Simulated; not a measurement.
Runs of the program on SiO2. The structure is trigonal, space group R32 (No. 155). Conventional cell: a = 7.951 Å, b = 7.951 Å, c = 7.850 Å, α = 90.00°, β = 90.00°, γ = 120.00°. Si (site symmetry 2) has 4 O at 1.61 to 1.62 Å as nearest neighbours. O (site symmetry 2) is surrounded by 2 Si at 1.61 Å. O (site symmetry 2) is surrounded by 2 Si at 1.62 Å. The cell comes from a database or a generator and needn't be the stable form of this composition.

| level | cutoff (eV) | gap on the mesh (eV) | pressure (GPa) | relaxed volume (Å³/atom) | largest force (eV/Å) |
| --- | --- | --- | --- | --- | --- |
| PBE | 420 | 5.57 | 0.0 | 16.37 | - |
| PBEsol | 420 | (a) | 0.0 | 16.12 | - |
| LDA | 420 | (c) | 0.0 | (b) | 0.01 |
| r2SCAN | 500 | 6.35 | 0.0 | 15.93 | 0.01 |

Alike in all rows: task relaxation of cell and atoms; potentials or basis built-in PAW; no spin polarisation; cell relaxed; k mesh 5 × 5 × 5; smearing fermi-dirac 0.05 eV.

Task: Fill in the values left out.

Result: (a) 5.65; (b) 15.75; (c) 5.58.

Caveats: odd divisions of the mesh miss points on the zone boundary, where band edges often lie, so the gap on the mesh can be too wide; the plane-wave basis is chosen anew once the cell has moved, so the energies of steps on either side of that aren't comparable; the PAW data sets come from PBE, with cores solved anew for the run's functional, which leaves a small shift of forces and pressure (some runs).

A k mesh can miss the band edges.

Wall times with 9 atoms in the input: LDA cell relaxation, 25 s; PBEsol cell relaxation, 32 s; PBE cell relaxation, 32 s; r2SCAN cell relaxation, 37 s. They ran on 4 threads of Intel Xeon at 2.5 GHz (Skylake/Cascade Lake). Launch command: `dft run input.yaml --threads 4 --pin off --max-ram 11264MiB --backend cpu --events-out ev --progress --plain --runs-dir out`. This isn't a like-for-like benchmark. The hosts were shared, so the times are rough. The program was a development build.
